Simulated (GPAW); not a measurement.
Write an ASE script for GPAW 26.7.0 that does the following.

```
Task                : band structure
Functional          : LDA
Potentials or basis : the program's PAW data sets (release 1.2.1) made for this functional
Cutoff              : 600 eV
Basis               : pw
k mesh              : 5 × 5 × 3
Occupations         : fermi-dirac, width 0.05 eV
Spin                : no spin polarisation
Maxiter             : 150
Band path           : GXMGZRAZ,XR,MA
Band points         : 80
```

CaHI:

```
CELL_PARAMETERS angstrom
4.07100 0.00000 0.00000
0.00000 4.07100 0.00000
0.00000 0.00000 8.94100
ATOMIC_POSITIONS crystal
I 0.50000 0.00000 0.32500
I 0.00000 0.50000 0.67500
Ca 0.50000 0.00000 0.84000
Ca 0.00000 0.50000 0.16000
H 0.50000 0.50000 0.00000
H 0.00000 0.00000 0.00000
```

These files were run (other wordings do the same):

run.py

```python
from ase import Atoms
from ase.dft.bandgap import bandgap
from ase.io import write
from ase.units import GPa
from gpaw import GPAW, PW

atoms = Atoms(['I', 'I', 'Ca', 'Ca', 'H', 'H'],
              cell=[[4.071, 0.0, 0.0],
                    [0.0, 4.071, 0.0],
                    [0.0, 0.0, 8.941]],
              scaled_positions=[[0.5, 0.0, 0.325],
                                [0.0, 0.5, 0.675],
                                [0.5, 0.0, 0.84],
                                [0.0, 0.5, 0.16],
                                [0.5, 0.5, 0.0],
                                [0.0, 0.0, 0.0]],
              pbc=True)

calc = GPAW(mode=PW(600),
            xc='LDA',
            kpts={'size': (5, 5, 3), 'gamma': True},
            occupations={'name': 'fermi-dirac', 'width': 0.05},
            nbands=33,
            convergence={'density': 1e-05, 'energy': 1e-05},
            maxiter=150,
            txt='gpaw.txt')
atoms.calc = calc
energy = atoms.get_potential_energy()
forces = atoms.get_forces()
stress = atoms.get_stress()
calc.write('gs.gpw')
write('result.traj', atoms)
print(f'Energy: {energy:.6f} eV')
print('Forces (eV/A):')
print(forces.round(4))
print('Stress (GPa):', (stress / GPa).round(3))
print('Fermi level:', round(calc.get_fermi_level(), 4), 'eV')
print(f'Gap: {bandgap(calc)[0]:.4f} eV, direct: {bandgap(calc, direct=True)[0]:.4f} eV')

path = atoms.cell.bandpath('GXMGZRAZ,XR,MA', npoints=80, eps=1e-4)
bs_calc = calc.fixed_density(kpts=path, symmetry='off', nbands=57,
                             convergence={'bands': 'CBM+6.0', 'eigenstates': 1e-6}, txt='bands.txt')
bs = bs_calc.band_structure()
bs.write('bs.json')
print(f'Gap on the path: {bandgap(bs_calc)[0]:.4f} eV')
```

Potentials or basis: the program's PAW data sets (release 1.2.1) made for this functional, pw.

The run is started by

```sh
$ OMP_NUM_THREADS=1 python run.py
```

Results of the run:

* Pressure: -4.1 GPa
* Largest force: 0.825 eV/Å
* Band gap on the k mesh: 3.21 eV, direct
* Band gap along the path: 3.11 eV, indirect (least direct gap 3.16 eV)

Caveat: spin-orbit coupling is left out, which moves the levels of the heavy elements; the mesh misses the band edges, which the band path finds closer together.

Wall time 4.7 min on 1 thread of Arm Neoverse V1, on a shared host, peak memory 0.73 GiB.
